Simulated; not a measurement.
# NbRh: pressure against volume scale

Periodic Kohn-Sham DFT of a crystal at fixed atoms, scaled to volume_scale times the given cell; pressure positive in compression, energy less spherical unpolarised free atoms, largest_vzz the field gradient of largest size among the nuclei. The results are calculated, by an electronic-structure code.

The cell before it is scaled or strained (space group P4/mmm, No. 123):
```
NbRh
1.0
      2.8420     0.0000     0.0000
      0.0000     2.8420     0.0000
      0.0000     0.0000     3.8090
Nb Rh
1 1
Direct
  0.00000 0.00000 0.00000
  0.50000 0.50000 0.50000
```

Settings of every row: method frozen-core PAW; functional PBE; relativity scalar; k mesh 14x14x11; filling fermi-dirac; smearing width 0.05 eV; wave cutoff 420 eV; paw set soft_2.

Atom start moment: 0 on all atoms.

Limits: field gradient without spin-orbit coupling on heavy atoms; no gap: field gradients move with the k mesh.

| row | volume scale | V (Å³/atom) | pressure (GPa) | largest V_zz (1e21 V/m^2) |
| --- | --- | --- | --- | --- |
| 1 | 0.9405 | 14.467 | 25.345 | 3.979 |
| 2 | 0.98 | 15.075 | 12.953 | 3.472 |
| 3 | 1 | 15.383 | 7.592 | 3.232 |
| 4 | 1.02 | 15.69 | ? | ? |
| 5 | 1.06 | 16.306 | -5.483 | 2.588 |

Question: what pressure should row 4 give?

Worked fit of pressure. Take u = (V_r/V)^(2/3) − 1 with V_r = 15.229 Å³ an atom, which is twice the finite (Eulerian) strain; such expansions in the strain, on which the Birch-Murnaghan equation of state is built, carry the rest volume and the bulk modulus. The shown rows have u = 0.03481, 0.0068, -0.00669, -0.04453. Least squares give pressure = 10.2036 + 398.644 × u + 1042.01 × u² GPa; a straight line predicts inner rows, each left out in turn, worse (root mean square 1.1 against 0.019 GPa). The rows lie off it by 0.002, -0.010, 0.009, -0.001 (root mean square 0.0068 GPa). The pressure vanishes at u = -0.0276, or V = 15.88 Å³ an atom, and there the bulk modulus at fixed shape and fractions is B = −V dP/dV = (2/3)(1 + u) dP/du = 221 GPa. Letting shape and atoms relax would as a rule lower it, by much in layered, chain or molecular crystals. The withheld row has u = -0.01969, so the fit gives 10.2036 + 398.644 × (-0.01969) + 1042.01 × (-0.01969)² = 2.758 GPa.

The calculation gave 2.767 GPa. The fit lies 0.009 GPa (0.029 % of the column's range) below it; its largest miss of a shown row is 0.010 GPa.

The other values of row 4: largest V_zz 2.998 1e21 V/m^2.

Cost: 5 timed runs behind this (inputs of 2 atoms) took 7.1 to 20 s of wall time each (median 7.3 s), on one thread of Arm Neoverse V1. Launch command: `dft run input.yaml --threads 1 --pin off --max-ram 2048MiB --backend cpu --events-out ev --progress --plain --runs-dir out`. The hosts were shared, and the program was a development build.
